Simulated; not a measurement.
# K2PtCl6, a database entry at a rescaled volume

```
CELL_PARAMETERS angstrom
0.00000 4.84451 4.84451
4.84451 0.00000 4.84451
4.84451 4.84451 0.00000
ATOMIC_POSITIONS crystal
K 0.25000 0.25000 0.25000
K 0.75000 0.75000 0.75000
Pt 0.00000 0.00000 0.00000
Cl 0.76082 0.23918 0.23918
Cl 0.23918 0.76082 0.23918
Cl 0.23918 0.76082 0.76082
Cl 0.76082 0.23918 0.76082
Cl 0.23918 0.23918 0.76082
Cl 0.76082 0.76082 0.23918
```

Single point with r2SCAN, no spin polarisation. Cutoff 500 eV, PAW datasets, 5×5×5 Γ-centred k mesh, fermi-dirac filling (width 0.1 eV).

(1) Describe some of the short contacts.

(2) What is the formation energy?

(3) Is there a gap, and of what kind?

(4) Is the cell too large or too small?

(5) Which orbitals make up the band edges?

Origin: a database entry at a rescaled volume. Caveats: no spin-orbit coupling, which can shift this gap by tenths of an eV.

## Answers

(1) Pt–Cl at 2.32 Å: least valence density 0.70 e/Å³ and ELF 0.40 there. K–Cl at 3.43 Å: least valence density 0.04 e/Å³ and ELF 0.02 there, a closed-shell (ionic or weak) contact. These are pseudo-fields; inside the PAW spheres they differ from the all-electron ones.

(2) -1.46 eV an atom against the elements' usual phases (free molecules for gases, crystals otherwise, with no correction for O₂ or N₂), so it is bound against them; other compounds may still compete. Relaxing would lower it.

(3) The gap is 2.04 eV, direct at the points sampled. A semilocal functional usually gives too small a gap.

(4) The pressure is 1.1 GPa (compression positive), so with the atoms held at these fractions the cell would first expand.

(5) Within 0.7 eV of the edges, the states project mainly on Cl p (76 %) and Pt d (23 %) below the gap and on Cl p (55 %) and Pt d (39 %) above it.

Cost: the run behind this (9 atoms in its input) took 57 s on one thread (processor not recorded). The program was a development build.
